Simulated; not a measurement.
Crystal: CuCl.

```
CELL_PARAMETERS angstrom
3.98820 0.00000 0.00000
-1.99410 3.45388 0.00000
0.00000 0.00000 6.42000
ATOMIC_POSITIONS crystal
Cu 0.66667 0.33333 0.50000
Cu 0.33333 0.66667 0.00000
Cl 0.66667 0.33333 0.88500
Cl 0.33333 0.66667 0.38500
```

The cell isn't the ideal one: strained by +2 %.

A run of the program on this cell left the log below. Logs are shortened: lines on timing, memory, paths and dates and some standing lists are left out, and cuts for length are marked.

```text
Warning: RAYON_NUM_THREADS=2 ignored (pool sized by the plan → 2); use --threads N
Engine: dft, aarch64-unknown-linux-gnu
Pseudopotentials: kind: paw
Pseudopotential: Cu, paw, valence charge 19, recommended cutoff 420 eV (normal), Cu.paw
Pseudopotential: Cl, paw, valence charge 7, recommended cutoff 420 eV (normal), Cl.paw
Functional definition: PBE
  parameter kappa = 0.804
  parameter beta = 0.06672455060314922
  exchange = pbe_x(kappa = kappa, mu = beta*pi^2/3)
  correlation = pbe_c(beta = beta)
Crystal: 4 atoms, lattice volume = 88.434 Å³
Basis set: ecut = 420 eV, 1761 PW (Γ), exchange–correlation on 54×54×90 points (8 copies of the dense FFT grid, shifted against one another)
Bands: 32, of which v1, the nominal top of the filled ones, is band 26 counted from 1 (25 counted from 0)
Symmetry: 12 space group operations
Space group: P63mc (ITA 186), of the structure as read, at distance tolerance 4.5e-5 Å
k-points: 14 of 108 (time reversal used)
Non-local potential: Cu, projectors of the file, l = 0: 3, l = 1: 2, l = 2: 3, l = 3: 1
Non-local potential: Cl, projectors of the file, l = 0: 2, l = 1: 2, l = 2: 2
PAW form: soft (Blöchl's): semilocal exchange-correlation on the pseudo side does not see the compensation charge
PAW one-centre angular grid: Cu, 590 points (default); XC on 64 Gauss nodes
PAW one-centre angular grid: Cl, 110 points (default); XC on 64 Gauss nodes
Initial density: superposition of atomic densities (neutral atoms: chi_scale 0, normalization atom), corrected by the library's trained network
Initial wavefunctions: pseudopotential atomic-orbital guess
Functional: x = pbe(κ = 0.804, μ = 0.2195149727645171), c = pbe(β = 0.06672455060314922)
SCF iter   1: F=—  HF=-15410.738282 eV  |F-HF|=—  |Δ(HF+E_count)|=         —  Δρ=2.00e-3  dr2=2.15e-3  ethr=1.77e-3  ⟨swp⟩=6.4  Hψ=1911  notcnv=0
preconditioner: auto → Resta (q_TF=auto, 2.497 Å⁻¹)  ε∞=7.7  [insulator: Δε(μ)=0.407 eV  Ē_g=9.130 eV  σ=0.050 eV  W_gap=0.96  n_scr=22 (ndim 8)  ℏωp=23.7 eV  f_vac=0.177  D(μ)=0.02/eV (n_scr^D=0)  ε∞_Penn≈7.7]
SCF iter   2: F=—  HF=-15410.738563 eV  |F-HF|=—  |Δ(HF+E_count)|=   2.81e-4  Δρ=1.14e-3  dr2=5.96e-4  ethr=4.13e-6  ⟨swp⟩=2.2  Hψ=897  notcnv=0  defer=1
SCF iter   3: F=—  HF=-15410.738305 eV  |F-HF|=—  |Δ(HF+E_count)|=   2.59e-4  Δρ=4.70e-4  dr2=1.69e-4  ethr=1.15e-6  ⟨swp⟩=2.0  Hψ=760  notcnv=0
automatic band count: iteration 3 solves 31 bands in place of 32: the levels show a gap, and the empty bands left out lie too high to hold charge; the band table lists the bands solved (type scf.n_extra_bands for more)
SCF iter   4: F=—  HF=-15410.738316 eV  |F-HF|=—  |Δ(HF+E_count)|=   1.18e-5  Δρ=1.20e-4  dr2=2.05e-5  ethr=3.25e-7  ⟨swp⟩=2.6  Hψ=629  notcnv=0
SCF iter   5: F=—  HF=-15410.738319 eV  |F-HF|=—  |Δ(HF+E_count)|=   2.31e-6  Δρ=6.42e-5  dr2=4.49e-6  ethr=3.94e-8  ⟨swp⟩=2.0  Hψ=642  notcnv=0
SCF iter   6: F=—  HF=-15410.738322 eV  |F-HF|=—  |Δ(HF+E_count)|=   3.00e-6  Δρ=1.92e-5  dr2=3.51e-7  ethr=8.64e-9  ⟨swp⟩=2.0  Hψ=639  notcnv=0
SCF iter   7: F=-15410.738322 eV  HF=-15410.738322 eV  |F-HF|=4.72e-8  |Δ(HF+E_count)|=   3.20e-7  Δρ=6.27e-6  dr2=3.69e-8  ethr=1.92e-10  ⟨swp⟩=6.4  Hψ=1811  notcnv=0
SCF 1 converged in 7 iterations: F = -15410.738322 eV  dr2 = 3.69e-8
  greatest PAW one-centre occupation: 1.000 electrons in one spin orbital (limit 2), on the Cu atom at site 0 (counted from 0), in its partial waves of l = 0
SCF converged after 7 iterations
Free energy (F): -15410.738322 eV
Harris-Foulkes:  -15410.738322 eV  (|F-HF|=4.72e-8)
Internal energy: -15410.737935 eV  (E = F + TS)
E sigma→0 (E₀):  -15410.738128 eV
Entropy (-TS):   -0.000387 eV (-0.097 meV/atom)
Fermi energy:    6.252791 eV
--- Per-component energies (eV) ---
  E_band       = -1091.671951
  E_kinetic    = 920.939598
  E_local      = -12099.401470  (includes V_loc(G=0)·N_el)
  E_nonlocal   = 877.665443
  E_hartree    = 5319.045606
  E_xc         = -385.659703
  E_vxc        = -464.865032  (∫ρ·V_xc dr)
  E_paw        = -4680.345341  (= ΣΔE_a)
  E_vpaw       = -964.084589  (= ΣTr[D̂ρ^β])
  E_aug_tail   = 0.000794  (compensation charges beyond the density's cutoff)
  E_ewald      = -5362.982863
  E_smearing   = -0.000387  (= −TS)
  E_closure    = -0.000000  (closes the sum)
  Σ components = -15410.738322   (vs F -15410.738322, Δ=0.00e0)
--- Forces (eV/Å), atoms counted from 1 ---
  atom   1  Cu     0.00000000     0.00000000     0.01824580
  atom   2  Cu     0.00000000     0.00000000     0.01824580
  atom   3  Cl    -0.00000000     0.00000000    -0.01821577
  atom   4  Cl    -0.00000000     0.00000000    -0.01821577
  max |Σ_I F_I| component: 6.01e-5 eV/Å
--- Stress (GPa, compression-positive) ---
       -3.959735       0.000000       0.000000
        0.000000      -3.959735      -0.000000
       -0.000000       0.000000      -3.331311
  P = ⅓ Tr σ = -3.7503 GPa (-37.503 kbar)
--- Band table (eV; the first three rows and the last of 14) ---
  k-point 0: bands = ["-104.7649", "-104.7649", "-62.1981", "-62.1981", "-62.1981", "-62.1981", "-62.1957", "-62.1955", "-10.5099", "-10.1638", "0.0668", "1.4096", "1.4096", "1.4791", "1.4791", "1.6548", "4.7558", "4.7558", "4.9258", "4.9258", "4.9773", "5.6328", "5.6328", "5.8548", "6.0290", "6.0290", "6.4137", "8.4338", "12.5148", "12.5567", "12.5567"]
  k-point 1: bands = ["-104.7649", "-104.7649", "-62.1981", "-62.1981", "-62.1981", "-62.1981", "-62.1956", "-62.1955", "-10.4269", "-10.2540", "0.3827", "1.1494", "1.4247", "1.4247", "1.4594", "1.4594", "4.8084", "4.8084", "4.8954", "4.8954", "5.1774", "5.5448", "5.7200", "5.7200", "5.9202", "5.9202", "7.3615", "8.3131", "11.8962", "12.1117", "12.6428"]
  k-point 2: bands = ["-104.7649", "-104.7648", "-62.1982", "-62.1981", "-62.1981", "-62.1981", "-62.1957", "-62.1955", "-10.4388", "-10.1310", "0.2131", "1.0614", "1.1577", "1.3697", "1.4969", "1.6460", "4.6936", "4.7505", "4.8610", "4.9400", "5.0194", "5.3785", "5.5025", "5.6673", "5.7920", "5.9182", "7.2952", "9.1126", "11.7024", "12.4296", "12.8635"]
  k-point 13: bands = ["-104.7648", "-104.7648", "-62.1982", "-62.1982", "-62.1982", "-62.1982", "-62.1956", "-62.1956", "-10.0933", "-10.0933", "0.2751", "0.2751", "0.7499", "0.9628", "1.5278", "1.5278", "4.6654", "4.7349", "4.8516", "4.8516", "5.0600", "5.1163", "5.1163", "5.1277", "5.3740", "5.3740", "10.1887", "10.1887", "11.2995", "11.9308", "11.9308"]
```

Write the input and the command behind it.

Single point with PBE, no spin polarisation. The files as run (others can give the same):

input.yaml
```yaml
crystal:
  lattice:
    - [3.9882, 0.0, 0.0]
    - [-1.9941, 3.4538825154, 0.0]
    - [0.0, 0.0, 6.42]
  atoms:
    - { symbol: Cu, position: [0.6666666667, 0.3333333333, 0.5] }
    - { symbol: Cu, position: [0.3333333333, 0.6666666667, 0.0] }
    - { symbol: Cl, position: [0.6666666667, 0.3333333333, 0.885] }
    - { symbol: Cl, position: [0.3333333333, 0.6666666667, 0.385] }
hamiltonian:
  xc: pbe
  pseudopotentials: { kind: paw }
kpoints:
  mp_grid: { grid: [6, 6, 3] }
scf:
  occupations: { method: fermi_dirac, width: 0.05 }
output:
  forces: true
  stress: true
  eigenvalues: true
```

Potentials or basis: built-in PAW.
Command:
```sh
$ dft run input.yaml --threads 2 --pin off --max-ram 5632MiB --backend cpu --events-out ev --progress --plain --runs-dir out
```

Caveat: odd divisions of the mesh miss points on the zone boundary, where band edges often lie, so the gap on the mesh can be too wide.

Time and hardware: the PBE single point behind this (4 atoms in its input) took 1.4 s (wall time) on 2 threads of Arm Neoverse V2, with a peak memory of 0.31 GiB. The host was shared, so the time is rough. The program was a development build.
